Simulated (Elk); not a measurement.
Crystal: MgO.

```
Mg O
1.0
     0.00000    2.09700    2.09700
     2.09700    0.00000    2.09700
     2.09700    2.09700    0.00000
Mg O
1 1
Direct
  0.00000 0.00000 0.00000
  0.50000 0.50000 0.50000
```

The cell is a database's computed one.

Base run:

- Program: Elk 11.2.3 (patched build)
- Functional: PBEsol
- Potentials or basis: APW+lo
- rgkmax: 8
- k mesh: 11 × 11 × 11
- Occupations: fermi-dirac, width 0.05 eV
- Spin: no spin polarisation

Its results: band gap on the k mesh 4.77 eV, direct.

**Question.** The run is repeated on the same cell with these changes: functional from PBEsol to TB-mBJ. What comes out?

**Answer.** Band gap on the k mesh 7.16 eV, direct.

Caveats: this is a model potential without an energy functional, so only levels have meaning (some runs).

Timing: of two timed runs behind this (inputs of 2 atoms), the shorter took 6.2 s of wall time and the longer 25 s, on 4 threads of Arm Neoverse V2. The hosts were shared with other jobs, which can slow a run.
